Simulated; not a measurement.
# Calculated electric field gradients for Ti3O

The cell is a Materials Project structure (computed, not necessarily an observed phase), its atoms then relaxed with PBE in this cell.

Space group P312 (No. 149); a = 5.1353, c = 14.2353 Å, γ = 120.00°.

```
site  Wyckoff  site symmetry       x       y       z
 Ti1       6l              1  0.6620  0.6616  0.2552
 Ti2       6l              1  0.6622  0.6622  0.9211
 Ti3       6l              1  0.6671  0.9951  0.4119
 O19       2h            3..  0.3333  0.6667  0.1668
 O20       2i            3..  0.6667  0.3333  0.8330
 O23       1b            3.2  0.0000  0.0000  0.5000
 O24       1d            3.2  0.3333  0.6667  0.5000
```

One atom of each set is listed.

The numbers come from a DFT calculation (r2SCAN, plane waves and PAW (field gradients read without the response of the frozen cores, which leaves them typically 4 to 6 % off), scalar-relativistic, 500 eV cutoff, Γ-centred 8×8×3 k-points, Fermi–Dirac smearing 0.05 eV).

V_zz is the principal component of the electric field gradient with the largest magnitude, η = (V_xx − V_yy)/V_zz and C_Q = eQV_zz/h. ν_Q = 3|C_Q|/[2I(2I − 1)].

⁴⁹Ti: I = 7/2, Q = 247.0 mb; ¹⁷O: I = 5/2, Q = -25.58 mb. Q values from Pyykkö, Mol. Phys. 116, 1328 (2018).

```tsv
site	atoms	first shell	C_Q (MHz)	η	ν_Q (MHz)
Ti1	6	2 O at 2.11–2.12 Å, angle 89°	8.60	0.79	0.614
Ti2	6	2 O at 2.11 Å, angle 89°	5.55	0.24	0.396
Ti3	6	2 O at 2.11 Å, angle 89°	8.64	0.71	0.617
O19	2	6 Ti at 2.11–2.12 Å	0.408	0.00	0.061
O20	2	6 Ti at 2.11 Å	0.386	0.00	0.058
O23	1	6 Ti at 2.11 Å	0.350	0.00	0.053
O24	1	6 Ti at 2.11 Å	0.403	0.00	0.061
```

An axis of threefold or higher order runs through O19, O20, O23 and O24, so V_zz lies along it and η is zero.

With no gap above 0.1 eV, as in a metal, the gradients converge slowly in k; expect changes of a tenth or more on a denser mesh. Semilocal functionals can leave a metal where correlation in the d or f shell opens a gap in the real compound, and that would change the values at and beside Ti.

The run took 3.2 min of wall time (3.1 min of CPU time) and 1.9 GiB at its peak, on 1 thread of AMD EPYC 9R14 (Zen 4) (x86_64; 16 cores open to the job, memory cap 3.0 GiB, no GPU), a shared host with a load of 0.2 a core.
